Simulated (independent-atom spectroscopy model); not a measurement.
**X-ray optical constants of ErS**

Material: ErS, density 8.215 g/cm³ (from a cell in the Crystallography Open Database). Computed refractive index n = 1 − δ + iβ (Henke tables, independent atoms, no near-edge structure). The attenuation length counts photoabsorption alone, and no critical angle is given where β exceeds 0.3 δ.

```tsv
hν (eV)	δ	β	attenuation length (μm)	critical angle (°)
392.4	4.767e-03	2.977e-03	0.0844	–
477	3.547e-03	1.878e-03	0.110	–
676.8	1.973e-03	7.336e-04	0.199	–
709	1.812e-03	6.457e-04	0.216	–
929.7	1.068e-03	2.920e-04	0.363	2.65
1486.7	3.568e-04	2.986e-04	0.222	–
2660	1.816e-04	6.111e-05	0.607	–
6930.3	2.790e-05	2.110e-06	6.75	0.428
23300	2.643e-06	1.000e-07	42.3	0.132
```

The total electron density is 2.08 per Å³.
